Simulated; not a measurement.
Bi2Pd3S2: field gradients at two levels of theory

Cell: a Materials Project structure (computed, not necessarily an observed phase).

```xyz
14
Lattice="-4.1943 4.1943 4.1943 4.1943 -4.1943 4.1943 4.1943 4.1943 -4.1943" Properties=species:S:1:pos:R:3 pbc="T T T"
Bi   -0.0367    4.1575    0.0367
Bi    4.1575    0.0367   -0.0367
Bi    0.0367   -0.0367    4.1575
Bi    0.0367    0.0367    0.0367
Pd    0.0000    2.0971    2.3562
Pd    6.2914    1.8381    0.0000
Pd    1.8381    0.0000    6.2914
Pd    2.0971    2.3562    0.0000
Pd    2.3562    0.0000    2.0971
Pd    0.0000    6.2914    1.8381
S     1.8693    6.0636   -1.8693
S     2.3250    2.3250    2.3250
S     6.0636   -1.8693    1.8693
S    -1.8693    1.8693    6.0636
```

Sites (sets of like atoms) are named by element and the number of their first atom in this list.

First run. Method: Kohn–Sham DFT, PBE, plane waves and PAW, scalar-relativistic, 420 eV cutoff, Γ-centred 6×6×6 k-points, Fermi–Dirac smearing 0.05 eV.

```tsv
site	atom	V_zz (10²¹ V/m²)	η
Bi	1	33.1	0.00
Pd	5	-6.60	0.12
S	11	-0.35	0.00
```

Second run. The same atoms and settings, except that the functional is r2SCAN and the cutoff is 500 eV.

Problem. What does the second run give?

Solution. 

```tsv
site	atom	V_zz	η	change of V_zz
Bi	1	33.5	0.00	+0.35
Pd	5	-7.65	0.11	-1.05
S	11	-0.54	0.00	-0.19
```

The largest change of V_zz is on Pd, from -6.60 to -7.65. In per cent, |V_zz| changes by +1 on Bi, +16 on Pd (all sites that start above 2).

The run finds no gap above 0.1 eV (a metal, or nearly one), so the gradients can move by 10 % or more with the k-mesh. Spin–orbit coupling is left out, which by the program's warning shifts gradients at and beside heavy atoms such as Bi by some per cent, and by up to a factor of two. With these PAW files V_zz is typically within 2 to 3 % of all-electron values, but misses above 10 % occur on Pd.

Timing: of two timed runs behind this (inputs of 14 atoms), the shorter took 2.6 min of wall time and the longer 5.4 min, on one thread of Arm Neoverse N1. Launch command: `dft run input.yaml --threads 1 --pin off --max-ram 2560MiB --backend cpu --events-out ev --progress --plain --runs-dir out`. The hosts were shared, and the program was a development build.
